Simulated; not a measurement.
# WSe$_{2}$: random displacements

Level of theory: DFT PBE, scalar-relativistic, plane waves, PAW. The runs took a 420 eV cutoff, a Γ-centred 12×12×2 mesh and Gaussian smearing (0.05 eV). Spin–orbit coupling is left out, which matters for the heavy elements here. No spin polarisation. Energies are free energies at this smearing, counted from the undisturbed cell; pressure is positive in compression.

Zero of the scan (as given, not relaxed at this level):

```
W Se
1.0
     3.29000    0.00000    0.00000
    -1.64500    2.84922    0.00000
     0.00000    0.00000   12.97000
W Se
2 4
Cartesian
  0.0000 1.8995 3.2425
  1.6450 0.9497 9.7275
  0.0000 1.8995 8.0544
  1.6450 0.9497 1.5694
  0.0000 1.8995 11.4006
  1.6450 0.9497 4.9156
```

The cell holds layers and no dispersion correction was added, so their binding is poorly described.

The atoms are displaced (Å, in the unstrained cell):

| atom | ux | uy | uz |
| --- | --- | --- | --- |
| W1 | 0.023 | -0.019 | 0.056 |
| W2 | -0.038 | 0.013 | -0.036 |
| Se3 | 0.021 | 0.047 | 0.044 |
| Se4 | -0.016 | -0.014 | 0.013 |
| Se5 | -0.013 | -0.029 | -0.060 |
| Se6 | 0.022 | 0.002 | -0.018 |

The cell is not strained.

Problem. What are the energy change, the stress and the forces?

Solution. ΔE = 31.3 meV/atom; stress (xx, yy, zz, yz, xz, xy; compression positive) (5.88, 5.61, 9.91, 1.16, 0.00, -0.74) GPa; gap on the mesh 0.90 eV.
```
atom Fx (eV/Å) Fy Fz
  W1      -0.35   0.27  -1.76
  W2       0.90  -0.03   0.95
 Se3      -0.61  -0.35  -1.70
 Se4       0.32  -0.05   0.33
 Se5      -0.28   0.37   0.77
 Se6       0.02  -0.21   1.40
```

Cost: 1 run of about 1.8 core-minutes, on Arm Neoverse V1 (shared hosts).